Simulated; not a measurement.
ScBi: how the free axis answers a strain

ScBi, Fm-3m, a = 5.940 Å. The structure is a Materials Project entry; whether it is the stable form wasn't checked. The program: PBEsol, PAW, 420 eV, Γ-centred 10×10×8 mesh on 4 atoms, Gaussian smearing 0.10 eV; no spin polarisation. Series: uniaxial strain along c, with a, b and atoms relaxed; x is the strain in per cent. The axes a, b, c are those of the computed cell (4.200, 4.200, 5.940 Å), along [1 1 0], [-1 1 0], [0 0 1] of the cell named above. y is the change of a in per cent of 4.200 Å.

| x (%) | y (%) |
| --- | --- |
| -6.0 | ? |
| -4.0 | 0.53 |
| -2.0 | 0.26 |
| 0.0 | 0.00 |
| 2.0 | -0.27 |
| 4.0 | -0.51 |
| 6.0 | -0.74 |

Q: Fit y = c1 x + c2 x² to the other rows, say what c1 measures, and predict the missing y.

A: Least squares on the rows shown. y = −0.1296 x + 0.0008929 x². So −c1 = 0.130 is Poisson's ratio for this pair of axes. At x = -6.0 the fit asked for gives 0.81 %. The run gave 0.80 %, so the fit is 0.01 % too high, within twice the rms miss on the fitted rows (0.008 %).

Spin–orbit coupling is left out, which can shift energies with elements as heavy as these.

Wall-clock times with 4 atoms in the input, where recorded: PBEsol single point, 16 s; PBEsol cell relaxation (6 runs), 44 to 64 s each. They ran on one thread (processor not recorded). Each time covers all that its run computed. The program was a development build.
